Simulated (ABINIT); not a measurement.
# PtS (P4_2/mmc) in ABINIT: notebook

The runs below take PtS through band structure, with PBE, LDA, PBEsol, r2SCAN.

All numbers are computed with ABINIT 10.8.3 (patched build); they aren't measurements. Logs are shortened: lines on timing, memory, paths and dates and some standing lists are left out, and cuts for length are marked. The log counts tension as positive stress, the text compression.

## (1) The structure

It takes space group P4_2/mmc (No. 131, tetragonal). Conventional cell: a = 3.494 Å, b = 3.494 Å, c = 6.116 Å, α = 90.00°, β = 90.00°, γ = 90.00°. Pt (site symmetry mmm) is surrounded by 4 S at 2.32 Å. S (site symmetry -4m2) is surrounded by 4 Pt at 2.32 Å.

The cell comes from a database or a generator and needn't be the stable form of this composition.

## (2) Band structure, PBE

run.abi reads:

```
ndtset 2

pp_dirpath "./"
pseudos "Pt.GGA_PBE-JTH.xml, S.GGA_PBE-JTH.xml"

acell 3.49446173 3.49446173 6.11629389 Angstrom
rprim
     1.0000000000     0.0000000000     0.0000000000
     0.0000000000     1.0000000000     0.0000000000
     0.0000000000     0.0000000000     1.0000000000
ntypat 2
znucl 78 16
natom 4
typat 1 1 2 2
xred
     0.0000000000     0.5000000000     0.0000000000
     0.5000000000     0.0000000000     0.5000000000
     0.0000000000     0.0000000000     0.2500000000
     0.0000000000     0.0000000000     0.7500000000

ecut 544.227725 eV
pawecutdg 40.0
pawxcdev 0

ixc 11

occopt 3
tsmear 0.00183747

nstep 100

iomode 3
prtwf 0
prteig 0
prtebands 0
enunit 1
prtden1 1

kptopt1 1
ngkpt1 8 8 5
nshiftk1 1
shiftk1 0.0 0.0 0.0
nband1 20
tolvrs1 1.0e-9

iscf2 -2
getden2 1
nband2 26
nbdbuf2 4
tolwfr2 1.0e-11
kptopt2 -7
ndivsm2 5
prteig2 1
kptbounds2
     0.0000000000     0.0000000000     0.0000000000
     0.0000000000     0.5000000000     0.0000000000
     0.5000000000     0.5000000000     0.0000000000
     0.0000000000     0.0000000000     0.0000000000
     0.0000000000     0.0000000000     0.5000000000
     0.0000000000     0.5000000000     0.5000000000
     0.5000000000     0.5000000000     0.5000000000
     0.0000000000     0.0000000000     0.5000000000
```

Potentials or basis: JTH PAW PBE v2.0.

On the command line:

```bash
abinit run.abi > log 2>&1
```

run.abo:

```text
.Version 10.8.3 of ABINIT
 DATASET    1 : space group P4_2/m m c (#131); Bravais tP (primitive tetrag.)
================================================================================
 Values of the parameters that define the memory need for DATASET  1.
     intxc =       0    ionmov =       0      iscf =      17    lmnmax =      18
     lnmax =       6     mgfft =      48  mpssoang =       3    mqgrid =    3291
     natom =       4  nloc_mem =       2    nspden =       1   nspinor =       1
    nsppol =       1      nsym =      16    n1xccc =       1    ntypat =       2
    occopt =       3   xclevel =       2
       mpw =        2169          nfft =       43200          nkpt =          45
 PAW method is used; the additional fine FFT grid is defined by:
   mgfftf=        72    nfftf =    115200
================================================================================
================================================================================

 DATASET    2 : space group P4_2/m m c (#131); Bravais tP (primitive tetrag.)
================================================================================
 Values of the parameters that define the memory need for DATASET  2.
     intxc =       0    ionmov =       0      iscf =      -2    lmnmax =      18
     lnmax =       6     mgfft =      48  mpssoang =       3    mqgrid =    3291
     natom =       4  nloc_mem =       2    nspden =       1   nspinor =       1
    nsppol =       1      nsym =      16    n1xccc =       1    ntypat =       2
    occopt =       3   xclevel =       2
       mpw =        2171          nfft =       43200          nkpt =          66
 PAW method is used; the additional fine FFT grid is defined by:
   mgfftf=        72    nfftf =    115200
================================================================================
================================================================================

--------------------------------------------------------------------------------
------------- Echo of variables that govern the present computation ------------
--------------------------------------------------------------------------------
 -outvars: echo values of preprocessed input variables --------
            acell      6.6035756272E+00  6.6035756272E+00  1.1558120358E+01 Bohr
              amu      1.95080000E+02  3.20660000E+01
             ecut      2.00000000E+01 Hartree
           enunit           1
           getden1          0
           getden2          1
             iscf1         17
             iscf2         -2
                       outvar_i_n : Printing only first  50 k-points.
              ixc          11
           jdtset        1    2
                       outvar_i_n : Printing only first  50 k-points.
           kptopt1          1
           kptopt2         -7
         kptrlatt        8    0    0      0    8    0      0    0    5
          kptrlen1     5.28286050E+01
          kptrlen2     3.00000000E+01
            natom           4
            nband1         20
            nband2         26
           nbdbuf1          0
           nbdbuf2          4
           ndtset           2
           ndivsm1          0
           ndivsm2          5
            ngfft          30      30      48
          ngfftdg          40      40      72
             nkpt1         45
             nkpt2         66
            nstep         100
             nsym          16
           ntypat           2
           occopt           3
        pawecutdg      4.00000000E+01 Hartree
         pawxcdev           0
        prtebands           0
           prteig1          0
           prteig2          1
            prtwf           0
           shiftk1     0.00000000E+00  0.00000000E+00  0.00000000E+00
           shiftk2     5.00000000E-01  5.00000000E-01  5.00000000E-01
          spgroup         131
           tolvrs1     1.00000000E-09
           tolvrs2     0.00000000E+00
           tolwfr1     0.00000000E+00
           tolwfr2     1.00000000E-11
           tsmear      1.83747000E-03 Hartree
            typat      1  1  2  2
           useylm           1
                       outvars : Printing only first  50 k-points.
[... 279 lines left out ...]
  7.38E-12  8.53E-12  4.05E-12  6.03E-12  6.57E-12  7.60E-12  7.44E-12  5.93E-12
  4.59E-07  4.82E-05
 -3.3642E-01 -2.5807E-01 -9.3476E-02  5.3868E-04  5.3868E-04  7.3565E-02
  1.0930E-01  1.2563E-01  1.3014E-01  1.3014E-01  1.5144E-01  1.5144E-01
  1.5282E-01  1.6074E-01  1.6401E-01  1.7711E-01  3.5395E-01  3.5395E-01
  3.6201E-01  4.2488E-01  4.8825E-01  4.9029E-01  5.0954E-01  5.0954E-01
  6.0172E-01  6.2778E-01
 Non-SCF case, kpt    2 (  0.00000  0.05556  0.00000), residuals and eigenvalues=
[... 635 lines left out ...]
  9.4284E-02  9.4284E-02  1.2270E-01  1.2270E-01  1.4957E-01  1.4957E-01
  1.5730E-01  1.5730E-01  2.1774E-01  2.1774E-01  2.8308E-01  2.8308E-01
  4.3952E-01  4.3952E-01  4.7419E-01  4.7419E-01  6.0412E-01  6.0418E-01
  6.1973E-01  6.2265E-01
 Non-SCF case, kpt   66 (  0.00000  0.00000  0.50000), residuals and eigenvalues=
  4.83E-12  9.18E-12  3.99E-12  7.98E-12  9.17E-12  8.17E-12  9.10E-12  7.39E-12
  9.42E-12  6.37E-12  6.22E-12  6.48E-12  4.81E-12  6.20E-12  6.83E-12  9.52E-12
  8.17E-12  7.91E-12  7.71E-12  5.00E-12  4.25E-12  5.70E-12  7.98E-08  1.52E-05
  7.77E-07  1.97E-05
 -3.0616E-01 -3.0616E-01 -2.3870E-03 -2.3870E-03  2.8322E-03  2.8322E-03
  9.7738E-02  9.7738E-02  1.2191E-01  1.2191E-01  1.4751E-01  1.4751E-01
  1.5827E-01  1.5827E-01  2.1827E-01  2.1827E-01  2.8414E-01  2.8414E-01
  4.3753E-01  4.3753E-01  4.7096E-01  4.7096E-01  6.0718E-01  6.0721E-01
  6.2022E-01  6.2029E-01

--- !ResultsGS
iteration_state: {dtset: 2, }
comment   : Summary of ground state results
lattice_vectors:
- [  6.6035756,   0.0000000,   0.0000000, ]
- [  0.0000000,   6.6035756,   0.0000000, ]
- [  0.0000000,   0.0000000,  11.5581204, ]
lattice_lengths: [   6.60358,    6.60358,   11.55812, ]
lattice_angles: [ 90.000,  90.000,  90.000, ] # degrees, (23, 13, 12)
lattice_volume:   5.0401739E+02
convergence: {deltae:  0.000E+00, res2:  0.000E+00, residm:  9.999E-12, diffor:  0.000E+00, }
etotal    :  -7.47498367E+01
entropy   :   0.00000000E+00
fermie    :   2.38922232E-01
cartesian_stress_tensor: null
pressure_GPa: null
xred      :
- [  0.0000E+00,   5.0000E-01,   0.0000E+00, Pt]
- [  5.0000E-01,   0.0000E+00,   5.0000E-01, Pt]
- [  0.0000E+00,   0.0000E+00,   2.5000E-01,  S]
- [  0.0000E+00,   0.0000E+00,   7.5000E-01,  S]
cartesian_forces: null
force_length_stats: {min: null, max: null, mean: null, }
...

 Integrated electronic density in atomic spheres:
 ------------------------------------------------
 Atom  Sphere_radius  Integrated_density
    1        2.51622          8.74429971
    2        2.51622          8.74429971
    3        1.90380          3.62075814
    4        1.90380          3.62075814

================================================================================

 ----iterations are completed or convergence reached----

 Mean square residual over all n,k,spin=   71.630E-13; max=  99.995E-13
 reduced coordinates (array xred) for    4 atoms
       0.000000000000      0.500000000000      0.000000000000
       0.500000000000      0.000000000000      0.500000000000
       0.000000000000      0.000000000000      0.250000000000
       0.000000000000      0.000000000000      0.750000000000

 cartesian coordinates (angstrom) at end:
    1      0.00000000000000     1.74723086500000     0.00000000000000
    2      1.74723086500000     0.00000000000000     3.05814694500000
    3      0.00000000000000     0.00000000000000     1.52907347250000
    4      0.00000000000000     0.00000000000000     4.58722041750000
 length scales=  6.603575627166  6.603575627166 11.558120357663 bohr
              =  3.494461730000  3.494461730000  6.116293890000 angstroms
 Eigenvalues (   eV  ) for nkpt=  66  k points:
 kpt#   1, nband= 26, wtk=  1.00000, kpt=  0.0000  0.0000  0.0000 (reduced coord)
  -9.15454   -7.02252   -2.54362    0.01466    0.01466    2.00180    2.97419    3.41852
   3.54119    3.54119    4.12080    4.12080    4.15852    4.37390    4.46280    4.81938
   9.63149    9.63149    9.85070   11.56168   13.28601   13.34154   13.86533   13.86533
  16.37350   17.08271
 kpt#   2, nband= 26, wtk=  1.00000, kpt=  0.0000  0.0556  0.0000 (reduced coord)
  -9.13212   -7.02933   -2.51275    0.02160    0.02470    1.98302    2.79061    3.41886
   3.44545    3.65919    4.06174    4.12298    4.18273    4.42353    4.52765    4.86888
   9.48239    9.60814    9.92631   11.69573   13.04046   13.43935   13.87560   13.91706
  16.53717   17.02967
 kpt#   3, nband= 26, wtk=  1.00000, kpt=  0.0000  0.1111  0.0000 (reduced coord)
  -9.06660   -7.04897   -2.42212    0.04167    0.05690    1.85570    2.50455    3.24350
   3.45499    3.83735    3.90456    4.12919    4.18066    4.53256    4.71314    4.98882
   9.16953    9.54059   10.12597   11.98176   12.31041   13.87639   13.96325   14.06721
  16.76219   16.89727
 kpt#   4, nband= 26, wtk=  1.00000, kpt=  0.0000  0.1667  0.0000 (reduced coord)
  -8.96323   -7.07909   -2.27731    0.07279    0.11727    1.48160    2.41168    3.02059
[... 299 lines left out ...]
  -8.26820   -8.26820   -0.37250   -0.37250    0.48971    0.48971    2.32983    2.32983
   3.40076    3.40076    4.19141    4.19141    4.21008    4.21008    5.87887    5.87887
   7.63517    7.63517   12.08585   12.08585   13.16809   13.16809   16.28396   16.28399
  16.72641   16.72761
 kpt#  65, nband= 26, wtk=  1.00000, kpt=  0.0417  0.0417  0.5000 (reduced coord)
  -8.31517   -8.31517   -0.20894   -0.20894    0.24803    0.24803    2.56561    2.56561
   3.33895    3.33895    4.06991    4.06991    4.28033    4.28033    5.92495    5.92495
   7.70309    7.70309   11.95997   11.95997   12.90348   12.90348   16.43891   16.44048
  16.86378   16.94327
 kpt#  66, nband= 26, wtk=  1.00000, kpt=  0.0000  0.0000  0.5000 (reduced coord)
  -8.33116   -8.33116   -0.06495   -0.06495    0.07707    0.07707    2.65958    2.65958
   3.31739    3.31739    4.01393    4.01393    4.30684    4.30684    5.93953    5.93953
   7.73185    7.73185   11.90588   11.90588   12.81536   12.81536   16.52211   16.52307
  16.87709   16.87904

== END DATASET(S) ==============================================================
================================================================================

 -outvars: echo values of variables after computation  --------
            acell      6.6035756272E+00  6.6035756272E+00  1.1558120358E+01 Bohr
           etotal1    -7.4749836671E+01
            fcart1    -0.0000000000E+00 -4.7783864364E-31 -4.3681062640E-30
                      -0.0000000000E+00 -4.7783864364E-31 -4.3681062640E-30
                      -0.0000000000E+00 -1.4335159309E-30  2.1840531320E-29
                      -0.0000000000E+00  2.3891932182E-30 -1.3104318792E-29
           strten1    -1.1745806789E-04 -1.1745806789E-04 -1.3127329204E-04
                       0.0000000000E+00  0.0000000000E+00  0.0000000000E+00
           xangst      0.0000000000E+00  1.7472308650E+00  0.0000000000E+00
                       1.7472308650E+00  0.0000000000E+00  3.0581469450E+00
                       0.0000000000E+00  0.0000000000E+00  1.5290734725E+00
                       0.0000000000E+00  0.0000000000E+00  4.5872204175E+00
             xred      0.0000000000E+00  5.0000000000E-01  0.0000000000E+00
                       5.0000000000E-01  0.0000000000E+00  5.0000000000E-01
                       0.0000000000E+00  0.0000000000E+00  2.5000000000E-01
                       0.0000000000E+00  0.0000000000E+00  7.5000000000E-01
 Calculation completed.
```

It took 2.1 min on 1 thread of Intel Xeon 6975P-C (Granite Rapids), shared host; peak memory 0.17 GiB.

Results:

```
Free energy             : -2034.0467 eV
Pressure                : 3.6 GPa
Band gap on the k mesh  : 0.33 eV, direct
Band gap along the path : 0.33 eV, direct
```

Levels at the corners of the path, in eV from the valence-band top:
```
point  band 12  band 13  band 14  band 15  band 16  band 17  band 18  band 19  band 20  band 21
    Γ    -2.16    -2.12    -1.91    -1.82    -1.46     3.35     3.35     3.57     5.28     7.00
    X    -2.32    -2.09    -0.95    -0.43    -0.36     1.38     2.57     2.72     5.00     7.31
    M    -2.36    -2.36    -1.88     0.00     0.00     0.33     1.37     4.15     5.82     5.82
    Γ    -2.16    -2.12    -1.91    -1.82    -1.46     3.35     3.35     3.57     5.28     7.00
    Z    -2.27    -1.97    -1.97    -0.34    -0.34     1.45     1.45     5.62     5.62     6.53
    R    -2.34    -2.04    -1.87    -1.80    -0.52     2.01     3.39     3.86     5.56     6.14
    A    -2.42    -1.12    -1.12    -0.20    -0.20     1.60     1.60     3.39     3.39     5.90
    Z    -2.27    -1.97    -1.97    -0.34    -0.34     1.45     1.45     5.62     5.62     6.53
```

Caveat: spin-orbit coupling is left out, which moves the levels of the heavy elements; the atomic spheres overlap. A hybrid or GW would open this gap; PBE tends to underestimate it.

[end of part 1 of 2]
